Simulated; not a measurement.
# Strain and the gap of WN2 (R-3m)

A 3-atom cell of WN2 started from a crystallographic database, relaxed with r2SCAN+rVV10 in a plane-wave code. The symmetry is R-3m (No. 166, trigonal); a = 3.004 Å, c = 14.216 Å in the conventional setting, 12.35 Å³ an atom. W is surrounded by 6 N at 2.02 Å and 6 W at 3.00 Å; N is surrounded by 3 W at 2.02 Å.

The axes x, y and z are those of this cell:
```
W N
1.0
     1.50215    0.86727    4.73870
    -1.50215    0.86727    4.73870
     0.00000   -1.73453    4.73870
W N
1 2
Cartesian
  0.0000 0.0000 0.0000
  0.0000 0.0000 3.7117
  0.0000 0.0000 10.5044
```

Unstrained: With HSE06 the valence top lies at Γ–S₀ (0.33 of the way from Γ) and the conduction bottom at Γ, 0.659 eV higher; the smallest vertical gap, at Γ, is 1.030 eV. The lowest empty level at T lies only 27 meV higher, so the place of the conduction bottom isn't settled. Meshes: HSE06 6×6×6. Strains are changes of length per length. After each strain the atoms were relaxed again with r2SCAN+rVV10 in this cell and within any symmetry left, so distortions that break it or need a larger cell weren't tested; points keep the names that they have in the unstrained zone. No spin polarisation and no zero-point or thermal motion.

Changes of the least gap in eV (an overlap counts as a negative gap):

| strain | volume change (%) | space group | HSE06 |
| --- | --- | --- | --- |
| epitaxial -5.04 % in the xy plane, free normal strain +3.18 % | -7.0 | R-3m | +0.402 |
| isotropic -1.3 % on every length | -3.8 | R-3m | +0.038 |
| uniaxial -0.43 % along y | -0.4 | C2/m | -0.009 |

Epitaxial -5.04 % in the xy plane, free normal strain +3.18 %. HSE06: the gap goes from 0.659 to 1.062 eV (+0.402 eV).

Isotropic -1.3 % on every length. HSE06: the gap goes from 0.659 to 0.697 eV (+0.038 eV).

Uniaxial -0.43 % along y, other directions held. HSE06: the gap goes from 0.659 to 0.651 eV (-0.009 eV).

Spin-orbit coupling is left out, which matters wherever the heavy atoms make up the band edges.

Where an edge lies off the special points, it is a point of the mesh or the k point where a search put PBE's edge or least direct gap, reused for the other functionals, whose own edges may lie a little apart.

Run times: 4 timed runs behind this (HSE06 single point; inputs of 3 atoms) took 38 to 49 s of wall time each, on 4 threads of Arm Neoverse V1. Launch command: `dft run input.yaml --threads 4 --pin off --max-ram 4608MiB --backend cpu --events-out ev --progress --plain --runs-dir out`. The hosts were shared, so the times are rough. The program was a development build.
